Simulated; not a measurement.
**NiH under changes of volume**

One of the cells (7.148 Å³/atom); the others are scaled copies at fixed shape and fractional positions:

```
Ni H
1.0
     0.00000    1.92636    1.92636
     1.92636    0.00000    1.92636
     1.92636    1.92636    0.00000
Ni H
1 1
Direct
  0.00000 0.00000 0.00000
  0.50000 0.50000 0.50000
```

The cell comes from a database or a generator and needn't be the stable form of this composition.

| Item | Value |
| --- | --- |
| Program | unnamed code |
| Functional | LDA |
| Potentials or basis | built-in PAW earlier set |
| Cutoff | 1080 eV |
| Density cutoff | 4320 eV |
| k mesh | 12 × 12 × 12 |
| Occupations | methfessel-paxton, width 0.1 eV |
| Spin | collinear spin, ferromagnetic start |
| Starting moments | [1.0, 0.0] μB |
| Hubbard terms | Ni d U = 3.5 eV |

| volume (Å³/atom) | energy over the lowest point (meV/atom) | pressure (GPa) |
| --- | --- | --- |
| 6.720 | 0.00 | -21.1 |
| 6.862 | ? | ? |
| 7.005 | 42.58 | -26.3 |
| 7.148 | 67.07 | -28.5 |
| 7.291 | 93.32 | -30.3 |
| 7.434 | 121.11 | -31.9 |
| 7.577 | 150.23 | -33.3 |

Q: What does the run at 6.862 Å³/atom give?

A: Energy over the lowest point 20.13 meV/atom; pressure -23.9 GPa.

Worked out: A Birch-Murnaghan fit of order 3 (a polynomial in V^(-2/3)) to the other rows has no minimum within the range. It gives 20.08 meV/atom at 6.862 Å³/atom, against the run's 20.13, and -dE/dV = -24.0 GPa, against -23.9.

Energies are extrapolated to zero smearing.

Caveats: the magnetic or orbital state may not be the lowest; the PAW data sets come from PBE, with cores solved anew for the run's functional, which leaves a small shift of forces and pressure; the U is typed as a test and isn't derived for this compound; the starting moments weren't kept.

Cost: 7 timed runs behind this (LDA+U single point; inputs of 2 atoms) took 8.7 to 11 s of wall time each (median 9.5 s), on one thread of Intel Xeon Platinum 8375C (Ice Lake). Launch command: `dft run input.yaml --threads 1 --pin off --max-ram 2560MiB --backend cpu --events-out ev --progress --plain --runs-dir out`. The hosts were shared, so the times are rough. The program was a development build.
